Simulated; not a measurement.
All numbers below come from an electronic-structure code, DFT PBE, scalar-relativistic, plane waves, PAW. All cells share a 420 eV cutoff and Γ-centred k meshes spaced at most about 0.3 Å⁻¹ (about 0.25 or finer for metals, 2π included). No spin polarisation.

All energies are static (0 K, no zero-point motion).

Compare these two cells of Zr2Zn2N3, each relaxed at this level.

A.

```yaml
crystal:
  lattice:
    - [3.19803, 0.00000, 0.00000]
    - [-1.59902, 2.76958, 0.00000]
    - [0.00000, 0.00000, 10.22377]
  atoms:
    - { symbol: Zr, position: [0.66667, 0.33333, 0.86555] }
    - { symbol: Zr, position: [0.33333, 0.66667, 0.13445] }
    - { symbol: Zn, position: [0.33333, 0.66667, 0.40575] }
    - { symbol: Zn, position: [0.66667, 0.33333, 0.59425] }
    - { symbol: N, position: [0.33333, 0.66667, 0.74664] }
    - { symbol: N, position: [0.66667, 0.33333, 0.25337] }
    - { symbol: N, position: [0.00000, 0.00000, 0.00000] }
```

B.

```yaml
crystal:
  lattice:
    - [-2.24216, 2.24216, 4.58852]
    - [2.24216, -2.24216, 4.58852]
    - [2.24216, 2.24216, -4.58852]
  atoms:
    - { symbol: Zr, position: [0.23358, 0.23358, 0.00000] }
    - { symbol: Zr, position: [0.76642, 0.76642, 0.00000] }
    - { symbol: Zn, position: [0.50000, 0.00000, 0.50000] }
    - { symbol: Zn, position: [0.00000, 0.50000, 0.50000] }
    - { symbol: N, position: [0.25000, 0.75000, 0.50000] }
    - { symbol: N, position: [0.75000, 0.25000, 0.50000] }
    - { symbol: N, position: [0.00000, 0.00000, 0.00000] }
```

Question: Which is lower in energy, and by how much?

Answer: A is lower, by 158 meV/atom. A has space group P-3m1 (No. 164), 12.9 Å³/atom and no gap on its mesh; B has space group I4/mmm (No. 139), 13.2 Å³/atom and no gap. Counting N atoms around Zn and Zr (those within 1.25 times the shortest such distance or 1.15 times the sum of covalent radii; the shortest distance is added where it is long for a bond), A has Zr 6, Zn 3 from 2.4 Å and B has Zr 5, Zn 4. In A, Zr has 6 N at 2.21–2.30 Å, 1 Zn at 2.77 Å and 9 Zr at 3.20–3.31 Å; around Zn lie 3 N at 2.42 Å, 3 Zn at 2.67 Å and 1 Zr at 2.77 Å; N on a site of symmetry 3m has 3 Zr at 2.21 Å and 3 Zn at 2.42 Å; 1 more site not described. In B, Zr is surrounded by 5 N at 2.14–2.25 Å, 4 Zn at 3.10 Å and 4 Zr at 3.19 Å; Zn is surrounded by 4 N at 2.24–2.29 Å and 4 Zr at 3.10 Å; around N on a site of symmetry -4m2 lie 4 Zr at 2.25 Å and 2 Zn at 2.29 Å; 1 more site not described. Origin: A, reached from a Materials Project cell; B, invented.

A magnetic state wasn't ruled out in cells without spin, among them P-3m1, I4/mmm. Cells relaxed within their symmetry can be saddle points.
